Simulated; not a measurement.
**RbSrCO3F squeezed and stretched**

A database entry relaxed whole under r2SCAN (P-6m2):

```
Rb Sr C O F
1.0
     5.29168    0.00000    0.00000
    -2.64584    4.58273    0.00000
     0.00000    0.00000    4.79490
Rb Sr C O F
1 1 1 3 1
Direct
  0.33333 0.66667 0.00000
  0.66667 0.33333 0.50000
  0.00000 0.00000 0.50000
  0.14063 0.28126 0.50000
  0.14063 0.85937 0.50000
  0.71874 0.85937 0.50000
  0.66667 0.33333 0.00000
```

The cell was scaled uniformly, its shape held, and the atoms relaxed at each volume with plane-wave PAW DFT (r2SCAN, 500 eV, 6×6×6 Γ-centred mesh, fermi-dirac occupations of width 0.020 eV; no spin, no spin-orbit coupling). One row is withheld.

```tsv
volume (Å³/atom)	energy over the lowest (meV/atom)	pressure (GPa)	gap over mesh and path (eV)
15.614	10.4	3.56	4.941
15.947	4.4	2.24	4.884
16.279	1.0	1.05	4.827
16.611	0.0	0.00	4.769
16.943	?	?	?
17.276	3.8	-1.76	4.652
17.608	8.3	-2.51	4.594
```

Problem. Fit the pressures of the other rows to the third-order Birch-Murnaghan form.

Solution. With f = [(V₀/V)^(2/3) − 1]/2 and P = 3B₀f(1 + 2f)^(5/2)[1 + 3(B₀′ − 4)f/2], least squares gives V₀ = 16.61 Å³ an atom, B₀ = 49.5 GPa and B₀′ = 4.9; the rows miss the fit by less than 0.01 GPa. The slope of the energies differs from these pressures by less than 0.05 GPa.

Problem. How does the gap move with volume?

Solution. A parabola in ln(V/V₀) through the other rows has the slope dE_g/d ln V = -2.9 eV at V₀, so by B₀ the gap moves by +58 meV a GPa at this fixed shape: it widens under pressure.

Problem. What does the withheld row hold?

Solution. The fit gives -0.93 GPa at 16.943 Å³; the run gave -0.94 GPa and 1.0 meV an atom. Its gap is 4.711 eV, against 4.711 eV from the parabola.

Caveats: the shape of the cell was held, so B₀ is an upper bound where the axes differ in stiffness; 0 K, fixed nuclei; the symmetry was kept, and this need not be the phase that is stable at 0 K; one mesh for all volumes; r2SCAN gaps lie as a rule under measured ones; the slope of the gap can be off by tens of per cent, more where shallow d levels or spin-orbit coupling act on the edges; pressure is positive in compression.

Time and hardware: 8 timed runs behind this (inputs of 7 atoms) needed 17 to 27 s of wall time each (median 25 s), on 2 threads of AMD EPYC 9R45 (Zen 5). Launch command: `dft run input.yaml --threads 2 --pin off --max-ram 5632MiB --backend cpu --events-out ev --progress --plain --runs-dir out`. The hosts were shared, so the times are rough. The program was a development build.
